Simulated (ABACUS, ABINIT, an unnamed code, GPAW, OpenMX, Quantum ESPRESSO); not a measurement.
TaF3: 6 runs at one level of theory

```
Ta F
1.0
     3.90120    0.00000    0.00000
     0.00000    3.90120    0.00000
     0.00000    0.00000    3.90120
Ta F
1 3
Cartesian
  0.0000 0.0000 0.0000
  0.0000 0.0000 1.9506
  0.0000 1.9506 0.0000
  1.9506 0.0000 0.0000
```

Alike in all runs: task single point; functional PBE; k mesh 7 × 7 × 7; occupations fermi-dirac, width 0.05 eV; no spin polarisation; no spin-orbit coupling. Pressure is positive in compression and, in plane waves, holds the error of the finite cutoff, which the unnamed code's Pulay term estimates and takes out.

| program and potentials | plane-wave cutoff (eV) | notes | pressure (GPa) |
| --- | --- | --- | --- |
| Quantum ESPRESSO, SSSP 1.3 efficiency PBE | 748 | - | 25.93 |
| unnamed code, unnamed-code PAW (earlier soft set) | 420 | Pulay term of +0.32 GPa included | 25.56 |
| GPAW, GPAW PAW data sets (gpaw-data 1.2.1) | 800 | - | 24.76 |
| ABINIT, JTH PAW PBE v2.0 | 626 | - | 25.11 |
| OpenMX, OpenMX 2013 PBE set, Ta7.0-s3p2d2f1, F6.0-s2p2d1, grid cutoff 400 Ry | - | atomic basis | 23.46 |
| ABACUS, PseudoDojo NC SR 0.4.1 PBE standard, plane waves | 1143 | - | 24.71 |

The pressure spans 23.46 (OpenMX, OpenMX 2013 PBE set, Ta7.0-s3p2d2f1, F6.0-s2p2d1, grid cutoff 400 Ry) to 25.93 GPa (Quantum ESPRESSO, SSSP 1.3 efficiency PBE). The cell lies far from this level's equilibrium. Rows in atomic bases carry the error of their basis and grid, which can be large.

Differences between rows come from potentials, basis sets and numerical settings, since the functional is the same but for its coding. Runs on potential files found faulty are left out.

All six runs put cubic TaF3 under strong compression, and the spread between them is small beside the pressure itself, so its sign and rough size don't depend on the choice of potential or basis. In this ReO3-type cell the Ta–F–Ta bridges are straight and each bond is half the cell edge, so the strain falls directly on the bonds. Trivalent tantalum keeps two 5d electrons in t2g states that are π-antibonding towards F 2p, which favours longer bonds than in a d0 compound.

PBE's usual slight overestimate of lattice constants would give a pressure of the same sign, but probably a much smaller one. The cell edge is close to that of the oxyfluoride TaO2F, which has the same structure type and pentavalent tantalum. This suggests that the cell attributed to TaF3 may really belong to an oxygen-containing phase, a long-standing doubt about this compound. The pressures alone can't prove that, nor do they show whether octahedral tilting would relieve part of the stress at this volume.

Wall times with 4 atoms in the input: PBE single point in the unnamed code, 1.5 s on one thread. Time covers all that its run computed. The hosts were shared, and the unnamed code was a development build. Quantum ESPRESSO was version 7.5.
